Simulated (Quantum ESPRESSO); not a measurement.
# B2Ru under changes of volume

One of the cells (8.972 Å³/atom); the others are scaled copies at fixed shape and fractional positions:

```
Ru B
1.0
     2.86500    0.00000    0.00000
     0.00000    4.64500    0.00000
     0.00000    0.00000    4.04500
Ru B
2 4
Direct
  0.50000 0.50000 0.15080
  0.00000 0.00000 0.84920
  0.50000 0.69100 0.63900
  0.50000 0.30900 0.63900
  0.00000 0.19100 0.36100
  0.00000 0.80900 0.36100
```

| Quantity | Value |
| --- | --- |
| Program | Quantum ESPRESSO 7.5 |
| Functional | PBEsol |
| Potentials or basis | GBRV 1.5 PBEsol |
| Cutoff | 612 eV |
| Density cutoff | 4898 eV |
| k mesh | 9 × 6 × 7 |
| Occupations | fermi-dirac, width 0.05 eV |
| Spin | no spin polarisation |

```csv
volume (Å³/atom),energy over the lowest point (meV/atom),pressure (GPa)
8.433,19.45,16.3
8.613,5.58,8.5
8.792,0.00,1.5
8.972,?,?
9.151,10.51,-10.6
9.331,25.19,-15.7
9.510,45.33,-20.3
```

Q: What does the run at 8.972 Å³/atom give?

A: Energy over the lowest point 1.89 meV/atom; pressure -4.9 GPa.

Worked out: A Birch-Murnaghan fit of order 3 (a polynomial in V^(-2/3)) to the other rows has its minimum at 8.83 Å³/atom with B0 = V·E''(V) = 319 GPa and B' = 4.1 at fixed shape and positions, which overstates the stiffness. It gives 1.90 meV/atom at 8.972 Å³/atom, against the run's 1.89, and -dE/dV = -4.8 GPa, against -4.9.

Energies are extrapolated to zero smearing.

Time and hardware: 7 timed runs behind this (PBEsol single point; inputs of 6 atoms) needed 57 to 86 s of wall time each (median 73 s), on 2 MPI ranks of Intel Xeon Platinum 8259CL (Skylake/Cascade Lake). Launch command: `OMP_NUM_THREADS=1 mpirun -n 2 pw.x -nk 2 -in pw.in > pw.out`. The hosts were shared with other jobs, which can slow a run.
